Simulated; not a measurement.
## Cu, single point

The cell (1 atom) is Cu as an experimental structure (space group Fm-3m). Source: COD entry 4313203, which need not be the ambient phase.

All numbers below come from DFT, PBE, PAW, plane waves, scalar-relativistic (development build ahead of 0.2.0).

Input:

```yaml
crystal:
  lattice:
    - [0.0, 1.79174, 1.79174]
    - [1.79174, 0.0, 1.79174]
    - [1.79174, 1.79174, 0.0]
  atoms:
    - { symbol: Cu, position: [0.0, 0.0, 0.0] }
hamiltonian:
  xc: pbe
  pseudopotentials: { kind: paw }
basis:
  ecutwfc: 420
kpoints:
  mp_grid: { grid: [12, 12, 12] }
scf:
  occupations: { method: methfessel_paxton, width: 0.8 }
  lower_state_search: "off"
  max_iter: 50
output:
  forces: true
  stress: true
```

Launched as:
```sh
dft run input.yaml --threads 2 --pin off --max-ram 5120MiB --backend cpu --events-out ev --progress --plain --runs-dir out
```

Output (shortened):

```
Pseudopotentials: kind: paw
Pseudopotential: Cu, paw, valence charge 19, recommended cutoff 420 eV (normal), Cu.paw
Functional definition: PBE
Crystal: 1 atoms, lattice volume = 11.504 Å³
Basis set: ecut = 420 eV, 229 PW (Γ), exchange–correlation on 36×36×36 points (8 copies of the dense FFT grid, shifted against one another)
Bands: 14, of which v1, the nominal top of the filled ones, is band 10 counted from 1 (9 counted from 0)
Symmetry: 48 space group operations
Space group: Fm-3m (ITA 225), of the structure as read, at distance tolerance 2.3e-5 Å
k-points: 72 of 1728
Non-local potential: Cu, projectors of the file, l = 0: 3, l = 1: 2, l = 2: 3, l = 3: 1
Initial density: superposition of atomic densities (neutral atoms: chi_scale 0, normalization atom), corrected by the library's trained network
Initial wavefunctions: pseudopotential atomic-orbital guess
Functional: x = pbe(κ = 0.804, μ = 0.2195149727645171), c = pbe(β = 0.06672455060314922)
SCF iter   1: F=—  HF=-6625.163428 eV  |F-HF|=—  |Δ(HF+E_count)|=         —  Δρ=2.35e-3  dr2=3.72e-4  ethr=1.77e-3  ⟨swp⟩=4.4  Hψ=4540  notcnv=0
preconditioner: auto → none  [metal: Δε(μ)=0.132 eV  Ē_g=17.380 eV  σ=0.800 eV  W_gap=0.14  n_scr=0 (ndim 8)  ℏωp=36.3 eV  f_vac=0.000  D(μ)=0.27/eV (n_scr^D=0)]
SCF iter   2: F=—  HF=-6625.163493 eV  |F-HF|=—  |Δ(HF+E_count)|=   6.49e-5  S|Δr|=    0.00e0  Δρ=5.06e-4  dr2=1.46e-5  ethr=1.96e-6  ⟨swp⟩=2.3  Hψ=1991  notcnv=0
SCF iter   3: F=—  HF=-6625.163503 eV  |F-HF|=—  |Δ(HF+E_count)|=   9.91e-6  S|Δr|=    0.00e0  Δρ=2.03e-4  dr2=2.41e-6  ethr=7.69e-8  ⟨swp⟩=1.9  Hψ=1254  notcnv=0
SCF iter   4: F=-6625.163504 eV  HF=-6625.163504 eV  |F-HF|=2.40e-9  |Δ(HF+E_count)|=   1.69e-6  S|Δr|=    0.00e0  Δρ=1.19e-5  dr2=3.56e-9  ethr=5.26e-10  ⟨swp⟩=3.1  Hψ=3848  notcnv=0
SCF 1 converged in 4 iterations: F = -6625.163504 eV  dr2 = 3.56e-9
  greatest PAW one-centre occupation: 1.000 electrons in one spin orbital (limit 2), on the Cu atom at site 0 (counted from 0), in its partial waves of l = 0
SCF converged after 4 iterations
Stability not checked: this state was not tested for a lower state beside it, because cold or Methfessel-Paxton smearing, or corrected tetrahedra, fill the levels in a way that the test cannot read (fill_not_monotonic; see scf.lower_state_search)
Free energy (F): -6625.163504 eV
Harris-Foulkes:  -6625.163504 eV  (|F-HF|=2.40e-9)
Internal energy: -6625.183953 eV  (E = F + TS)
E sigma→0 (E₀):  -6625.168617 eV
Entropy (-TS):   0.020449 eV (20.449 meV/atom)
Fermi energy:    17.315568 eV
--- Per-component energies (eV) ---
  E_band       = -349.618375
  E_kinetic    = 300.347182
  E_local      = -4002.188543  (includes V_loc(G=0)·N_el)
  E_nonlocal   = 389.600117
  E_hartree    = 1764.941802
  E_xc         = -89.825376
  E_vxc        = -115.938627  (∫ρ·V_xc dr)
  E_paw        = -1662.610377  (= ΣΔE_a)
  E_vpaw       = -451.325351  (= ΣTr[D̂ρ^β])
  E_aug_tail   = 0.000278  (compensation charges beyond the density's cutoff)
  E_ewald      = -3325.449036
  E_smearing   = 0.020449  (= −TS)
  E_closure    = -0.000000  (closes the sum)
  Σ components = -6625.163504   (vs F -6625.163504, Δ=0.00e0)
--- Forces (eV/Å), atoms counted from 1 ---
  atom   1  Cu     0.00000000     0.00000000     0.00000000
  max |Σ_I F_I| component: 7.40e-32 eV/Å
--- Stress (GPa, compression-positive) ---
        5.764644       0.000000       0.000000
        0.000000       5.764644       0.000000
        0.000000      -0.000000       5.764644
  P = ⅓ Tr σ = 5.7646 GPa (57.646 kbar)
```

One setting is poor on purpose (Methfessel–Paxton smearing, width 0.8 eV), but does no harm here: the energy is within 1 meV/atom of the default run's.

The run took 0.52 s on 2 threads of Intel(R) Xeon(R) 6975P-C (Granite Rapids), with other jobs on the host, peak memory 0.29 GiB.
